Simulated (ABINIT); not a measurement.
# CdO (Monteponite) (Fm-3m) in ABINIT: further runs

One crystal, CdO (Monteponite), is run at these levels: PBE, revPBE+D3(BJ), PBE+D3(BJ); tasks: equation of state.

Program: ABINIT 10.8.3 (patched build). These are calculated values, not measurements. Logs are shortened: lines on timing, memory, paths and dates and some standing lists are left out, and cuts for length are marked. The log counts tension as positive stress, the text compression.

## 1. Starting point

It takes space group Fm-3m (No. 225, cubic). Conventional cell: a = 4.699 Å, b = 4.699 Å, c = 4.699 Å, α = 90.00°, β = 90.00°, γ = 90.00°. Cd (site symmetry m-3m) is surrounded by 6 O at 2.35 Å. O (site symmetry m-3m) has 6 Cd at 2.35 Å as nearest neighbours.

## 2. Equation of state, PBE

File run.abi:

```
ndtset 7
getwfk -1
scalecart1 3*0.9795861087
scalecart2 3*0.9864848297
scalecart3 3*0.9932883884
scalecart4 3*1.0000000000
scalecart5 3*1.0066227096
scalecart6 3*1.0131594038
scalecart7 3*1.0196128224

pp_dirpath "./"
pseudos "Cd.GGA_PBE-JTH.xml, O.GGA_PBE-JTH.xml"

acell 6.2789831012 6.2789831012 6.2789831012
rprim
     0.0000000000     0.7071067812     0.7071067812
     0.7071067812     0.0000000000     0.7071067812
     0.7071067812     0.7071067812     0.0000000000
ntypat 2
znucl 48 8
natom 2
typat 1 2
xred
     0.0000000000     0.0000000000     0.0000000000
     0.5000000000     0.5000000000     0.5000000000

ecut 489.804952 eV
pawecutdg 36.0

kptopt 1
ngkpt 10 10 10
nshiftk 1
shiftk 0.0 0.0 0.0

ixc 11

nband 13
occopt 3
tsmear 0.05 eV

nstep 100
tolvrs 1.0e-9

iomode 3
prtwf 1
prtden 0
prteig 0
prtebands 0
enunit 2
```

Potentials or basis: JTH PAW PBE v2.0.

Command:

```console
abinit run.abi > log 2>&1
```

run.abo:

```text
.Version 10.8.3 of ABINIT
 DATASET    1 : space group Fm -3 m (#225); Bravais cF (face-center cubic)
================================================================================
 Values of the parameters that define the memory need for DATASET  1.
     intxc =       0    ionmov =       0      iscf =      17    lmnmax =      18
     lnmax =       6     mgfft =      24  mpssoang =       3    mqgrid =    3001
     natom =       2  nloc_mem =       2    nspden =       1   nspinor =       1
    nsppol =       1      nsym =      48    n1xccc =       1    ntypat =       2
    occopt =       3   xclevel =       2
       mpw =         612          nfft =       13824          nkpt =          47
 PAW method is used; the additional fine FFT grid is defined by:
   mgfftf=        36    nfftf =     46656
================================================================================
================================================================================
[... 71 lines left out ...]
 DATASET    7 : space group Fm -3 m (#225); Bravais cF (face-center cubic)
================================================================================
 Values of the parameters that define the memory need for DATASET  7.
     intxc =       0    ionmov =       0      iscf =      17    lmnmax =      18
     lnmax =       6     mgfft =      27  mpssoang =       3    mqgrid =    3001
     natom =       2  nloc_mem =       2    nspden =       1   nspinor =       1
    nsppol =       1      nsym =      48    n1xccc =       1    ntypat =       2
    occopt =       3   xclevel =       2
       mpw =         687          nfft =       19683          nkpt =          47
 PAW method is used; the additional fine FFT grid is defined by:
   mgfftf=        36    nfftf =     46656
================================================================================
================================================================================

--------------------------------------------------------------------------------
------------- Echo of variables that govern the present computation ------------
--------------------------------------------------------------------------------
 -outvars: echo values of preprocessed input variables --------
            acell      6.2789831012E+00  6.2789831012E+00  6.2789831012E+00 Bohr
              amu      1.12411000E+02  1.59994000E+01
             ecut      1.80000000E+01 Hartree
           enunit           2
           getwfk          -1
              ixc          11
           jdtset        1    2    3    4    5    6    7
         kptrlatt       10    0    0      0   10    0      0    0   10
          kptrlen1     6.15080462E+01
          kptrlen2     6.19412158E+01
          kptrlen3     6.23684101E+01
          kptrlen4     6.27898310E+01
          kptrlen5     6.32056698E+01
          kptrlen6     6.36161078E+01
          kptrlen7     6.40213168E+01
            natom           2
            nband          13
           ndtset           7
            ngfft1         24      24      24
            ngfft2         24      24      24
            ngfft3         24      24      24
            ngfft4         24      24      24
            ngfft5         27      27      27
            ngfft6         27      27      27
            ngfft7         27      27      27
          ngfftdg          36      36      36
             nkpt          47
            nstep         100
             nsym          48
           ntypat           2
           occopt           3
        pawecutdg      3.60000000E+01 Hartree
         pawxcdev           0
           prtden           0
        prtebands           0
           prteig           0
            rprim1     0.0000000000E+00  6.9267198023E-01  6.9267198023E-01
                       6.9267198023E-01  0.0000000000E+00  6.9267198023E-01
                       6.9267198023E-01  6.9267198023E-01  0.0000000000E+00
            rprim2     0.0000000000E+00  6.9755011263E-01  6.9755011263E-01
                       6.9755011263E-01  0.0000000000E+00  6.9755011263E-01
                       6.9755011263E-01  6.9755011263E-01  0.0000000000E+00
            rprim3     0.0000000000E+00  7.0236095512E-01  7.0236095512E-01
                       7.0236095512E-01  0.0000000000E+00  7.0236095512E-01
                       7.0236095512E-01  7.0236095512E-01  0.0000000000E+00
            rprim4     0.0000000000E+00  7.0710678120E-01  7.0710678120E-01
                       7.0710678120E-01  0.0000000000E+00  7.0710678120E-01
                       7.0710678120E-01  7.0710678120E-01  0.0000000000E+00
            rprim5     0.0000000000E+00  7.1178974407E-01  7.1178974407E-01
                       7.1178974407E-01  0.0000000000E+00  7.1178974407E-01
                       7.1178974407E-01  7.1178974407E-01  0.0000000000E+00
            rprim6     0.0000000000E+00  7.1641188486E-01  7.1641188486E-01
                       7.1641188486E-01  0.0000000000E+00  7.1641188486E-01
                       7.1641188486E-01  7.1641188486E-01  0.0000000000E+00
            rprim7     0.0000000000E+00  7.2097514092E-01  7.2097514092E-01
                       7.2097514092E-01  0.0000000000E+00  7.2097514092E-01
                       7.2097514092E-01  7.2097514092E-01  0.0000000000E+00
          spgroup         225
           tolvrs      1.00000000E-09
           tsmear      1.83746611E-03 Hartree
            typat      1  2
           useylm           1
           xangst1     0.0000000000E+00  0.0000000000E+00  0.0000000000E+00
                       2.3015375609E+00  2.3015375609E+00  2.3015375609E+00
           xangst2     0.0000000000E+00  0.0000000000E+00  0.0000000000E+00
                       2.3177461059E+00  2.3177461059E+00  2.3177461059E+00
           xangst3     0.0000000000E+00  0.0000000000E+00  0.0000000000E+00
                       2.3337310670E+00  2.3337310670E+00  2.3337310670E+00
           xangst4     0.0000000000E+00  0.0000000000E+00  0.0000000000E+00
                       2.3494999985E+00  2.3494999985E+00  2.3494999985E+00
           xangst5     0.0000000000E+00  0.0000000000E+00  0.0000000000E+00
                       2.3650600546E+00  2.3650600546E+00  2.3650600546E+00
           xangst6     0.0000000000E+00  0.0000000000E+00  0.0000000000E+00
                       2.3804180177E+00  2.3804180177E+00  2.3804180177E+00
           xangst7     0.0000000000E+00  0.0000000000E+00  0.0000000000E+00
                       2.3955803247E+00  2.3955803247E+00  2.3955803247E+00
            xcart1     0.0000000000E+00  0.0000000000E+00  0.0000000000E+00
                       4.3492756585E+00  4.3492756585E+00  4.3492756585E+00
            xcart2     0.0000000000E+00  0.0000000000E+00  0.0000000000E+00
                       4.3799053695E+00  4.3799053695E+00  4.3799053695E+00
            xcart3     0.0000000000E+00  0.0000000000E+00  0.0000000000E+00
                       4.4101125682E+00  4.4101125682E+00  4.4101125682E+00
            xcart4     0.0000000000E+00  0.0000000000E+00  0.0000000000E+00
                       4.4399115299E+00  4.4399115299E+00  4.4399115299E+00
            xcart5     0.0000000000E+00  0.0000000000E+00  0.0000000000E+00
                       4.4693157746E+00  4.4693157746E+00  4.4693157746E+00
            xcart6     0.0000000000E+00  0.0000000000E+00  0.0000000000E+00
                       4.4983381186E+00  4.4983381186E+00  4.4983381186E+00
            xcart7     0.0000000000E+00  0.0000000000E+00  0.0000000000E+00
                       4.5269907262E+00  4.5269907262E+00  4.5269907262E+00
             xred      0.0000000000E+00  0.0000000000E+00  0.0000000000E+00
                       5.0000000000E-01  5.0000000000E-01  5.0000000000E-01
            znucl       48.00000    8.00000

================================================================================

 chkinp: Checking input parameters for consistency, jdtset=   1.

 chkinp: Checking input parameters for consistency, jdtset=   2.
[... 40 lines left out ...]
 getcut: wavevector=  0.0000  0.0000  0.0000  ngfft=  36  36  36
         ecut(hartree)=     36.000   => boxcut(ratio)=   2.16698

--- Pseudopotential description ------------------------------------------------
- pspini: atom type   1  psp file is ./Cd.GGA_PBE-JTH.xml
 Pseudopotential format is: paw10
 basis_size (lnmax)=  6 (lmn_size= 18), orbitals=   0   0   1   1   2   2
 Spheres core radius: rc_sph= 2.50233826
 Shapefunction is BESSEL type: shapef(r,l)=aa(1,l)*jl(q(1,l)*r)+aa(2,l)*jl(q(2,l)*r)
 Radius for shape functions =  2.31074885
 Compensation charge density is not taken into account in XC energy/potential

- pspini: atom type   2  psp file is ./O.GGA_PBE-JTH.xml
 Pseudopotential format is: paw10
 basis_size (lnmax)=  4 (lmn_size=  8), orbitals=   0   0   1   1
 Spheres core radius: rc_sph= 1.41465230
 Shapefunction is SIN type: shapef(r)=[sin(pi*r/rshp)/(pi*r/rshp)]**2
 Radius for shape functions =  1.20231231
 Compensation charge density is not taken into account in XC energy/potential

   5.47665074E+02                                ecore*ucvol(ha*bohr**3)
--------------------------------------------------------------------------------

[... 1301 lines left out ...]
-Cartesian components of stress tensor (GPa)         [Pressure= -3.5096E+00 GPa]
- sigma(1 1)=  3.50960447E+00  sigma(3 2)=  0.00000000E+00
- sigma(2 2)=  3.50960447E+00  sigma(3 1)=  0.00000000E+00
- sigma(3 3)=  3.50960447E+00  sigma(2 1)=  0.00000000E+00

== END DATASET(S) ==============================================================
================================================================================

 -outvars: echo values of variables after computation  --------
            acell      6.2789831012E+00  6.2789831012E+00  6.2789831012E+00 Bohr
           etotal1    -6.3692890860E+01
           etotal2    -6.3694680283E+01
           etotal3    -6.3696008878E+01
           etotal4    -6.3696910007E+01
           etotal5    -6.3697464705E+01
           etotal6    -6.3697686662E+01
           etotal7    -6.3697608385E+01
            fcart1    -0.0000000000E+00 -0.0000000000E+00 -0.0000000000E+00
                      -0.0000000000E+00 -0.0000000000E+00 -0.0000000000E+00
            fcart2    -0.0000000000E+00 -0.0000000000E+00 -0.0000000000E+00
                      -0.0000000000E+00 -0.0000000000E+00 -0.0000000000E+00
            fcart3    -0.0000000000E+00 -0.0000000000E+00 -0.0000000000E+00
                      -0.0000000000E+00 -0.0000000000E+00 -0.0000000000E+00
            fcart4    -0.0000000000E+00 -0.0000000000E+00 -0.0000000000E+00
                      -0.0000000000E+00 -0.0000000000E+00 -0.0000000000E+00
            fcart5    -0.0000000000E+00 -0.0000000000E+00 -0.0000000000E+00
                      -0.0000000000E+00 -0.0000000000E+00 -0.0000000000E+00
[... 38 lines left out ...]
                       0.0000000000E+00  0.0000000000E+00  0.0000000000E+00
           xangst1     0.0000000000E+00  0.0000000000E+00  0.0000000000E+00
                       2.3015375609E+00  2.3015375609E+00  2.3015375609E+00
           xangst2     0.0000000000E+00  0.0000000000E+00  0.0000000000E+00
                       2.3177461059E+00  2.3177461059E+00  2.3177461059E+00
           xangst3     0.0000000000E+00  0.0000000000E+00  0.0000000000E+00
                       2.3337310670E+00  2.3337310670E+00  2.3337310670E+00
           xangst4     0.0000000000E+00  0.0000000000E+00  0.0000000000E+00
                       2.3494999985E+00  2.3494999985E+00  2.3494999985E+00
           xangst5     0.0000000000E+00  0.0000000000E+00  0.0000000000E+00
                       2.3650600546E+00  2.3650600546E+00  2.3650600546E+00
           xangst6     0.0000000000E+00  0.0000000000E+00  0.0000000000E+00
                       2.3804180177E+00  2.3804180177E+00  2.3804180177E+00
           xangst7     0.0000000000E+00  0.0000000000E+00  0.0000000000E+00
                       2.3955803247E+00  2.3955803247E+00  2.3955803247E+00
             xred      0.0000000000E+00  0.0000000000E+00  0.0000000000E+00
                       5.0000000000E-01  5.0000000000E-01  5.0000000000E-01
 Calculation completed.
```

Wall time 97 s (1 thread of Arm Neoverse V1, shared host); peak memory 0.14 GiB.

What came out:

- Equilibrium volume: 13.55 Å³/atom
- Bulk modulus: 124 GPa
- Pressure derivative of the bulk modulus: 5.0 (rough: it moves with the points fitted)

Energy against volume, from the lowest point:
| volume (Å³/atom) | energy (meV/atom) |
| --- | --- |
| 12.191 | 65.25 |
| 12.451 | 40.90 |
| 12.710 | 22.83 |
| 12.970 | 10.57 |
| 13.229 | 3.02 |
| 13.488 | 0.00 |
| 13.748 | 1.07 |

Caveat: the cutoff is too short for stress, so the log's stress isn't used; pressures at fixed basis lie under the slope of the energies. Zero-point motion and thermal expansion aren't in these numbers.

## 3. Equation of state, revPBE+D3(BJ)

File run.abi:

```
# Datasets: one volume each
ndtset 7
getwfk -1
scalecart1 3*0.9795861087
scalecart2 3*0.9864848297
scalecart3 3*0.9932883884
scalecart4 3*1.0000000000
scalecart5 3*1.0066227096
scalecart6 3*1.0131594038
scalecart7 3*1.0196128224

# Pseudopotentials
pp_dirpath "./"
pseudos "Cd.GGA_PBE-JTH.xml, O.GGA_PBE-JTH.xml"

# Structure
acell 3*1.0 Angstrom
rprim
     0.0000000000     2.3495000000     2.3495000000
     2.3495000000     0.0000000000     2.3495000000
     2.3495000000     2.3495000000     0.0000000000
ntypat 2
znucl 48 8
natom 2
typat 1 2
xred
     0.0000000000     0.0000000000     0.0000000000
     0.5000000000     0.5000000000     0.5000000000

# Plane-wave basis
ecut 625.861884 eV
pawecutdg 45.0

# k points
kptopt 1
ngkpt 10 10 10
nshiftk 1
shiftk 0.0 0.0 0.0

# Exchange and correlation
ixc 14
vdw_xc 7

# Bands and occupations
nband 13
occopt 3
tsmear 0.05 eV

# SCF cycle
nstep 100
tolvrs 1.0e-9

# Output
iomode 3
prtwf 1
prtden 0
prteig 0
prtebands 0
```

Potentials or basis: JTH PAW PBE v2.0.

Command:

```console
abinit run.abi > log 2>&1
```

Wall time 2.5 min (1 thread of Arm Neoverse V1, shared host); peak memory 0.16 GiB.

The run converged. Its results:

```yaml
Equilibrium_volume: 13.20 Å³/atom
Bulk_modulus: 132 GPa
Pressure_derivative_of_the_bulk_modulus: 4.8
```

Energy against volume, from the lowest point:
```
volume (Å³/atom)  energy (meV/atom)
          12.191              36.92
          12.451              19.53
          12.710               8.00
          12.970               1.68
          13.229               0.00
          13.488               2.46
          13.748               8.62
```

Caveat: pressures at fixed basis lie under the slope of the energies; the PAW data sets were made with another functional, which shifts forces and pressure a little. Zero-point motion and thermal expansion aren't in these numbers.

(Continued in part 2 of 2.)
